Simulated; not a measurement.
The system is P2W.

```
CELL_PARAMETERS angstrom
1.58245 -5.57995 0.00000
1.58245 5.57995 0.00000
0.00000 0.00000 4.97320
ATOMIC_POSITIONS crystal
W 0.09314 0.90686 0.50000
W 0.90686 0.09314 0.00000
P 0.29800 0.70200 0.30030
P 0.70200 0.29800 0.80030
P 0.42990 0.57010 0.61670
P 0.57010 0.42990 0.11670
```

* Program: an electronic-structure code
* Task: relaxation of cell and atoms
* Functional: revPBE
* Potentials or basis: built-in PAW
* Cutoff: 420 eV (not typed: the program's choice for these potentials)
* k mesh: 9 × 9 × 6
* Occupations: fermi-dirac, width 0.05 eV
* Spin: no spin polarisation

At the start: volume 14.64 Å³/atom.

Q: How do energy, volume and symmetry change on relaxing?

A: It ends after 6 steps and the volume is 15.05 Å³/atom (+2.8 %); space group Cmc2_1 (No. 36, to 0.05 Å).

Step by step:
```
step  energy change (eV)  largest force (eV/Å)  volume (Å³)
   1              0.0000                0.1481        87.83
   2             -0.0265                0.2319        91.40
   3             -0.0403                0.0949        90.35
   4             -0.0409                0.0350        90.24
   5             -0.0409                0.0032        90.29
   6             -0.0417                0.0032        90.29
```

Final structure:
```
W P
1.0
     1.60022   -5.62411    0.00000
     1.60022    5.62411    0.00000
     0.00000    0.00000    5.01599
W P
2 4
Direct
  0.09340 0.90660 0.49984
  0.90660 0.09340 0.99984
  0.29834 0.70166 0.29989
  0.70166 0.29834 0.79989
  0.43044 0.56956 0.61727
  0.56956 0.43044 0.11727
```

Caveat: the plane-wave basis is chosen anew once the cell has moved, so the energies of steps on either side of that aren't comparable; the PAW data sets come from PBE, with cores solved anew for the run's functional, which leaves a small shift of forces and pressure.

Timing: the revPBE cell relaxation behind this (6 atoms in its input) took 1.7 min of wall time on 2 threads of AMD EPYC 7R43 (Zen 3), with a peak memory of 0.56 GiB. The command was `dft run input.yaml --threads 2 --pin off --max-ram 5632MiB --backend cpu --events-out ev --progress --plain --runs-dir out`. The host was shared with other jobs. The program was a development build.
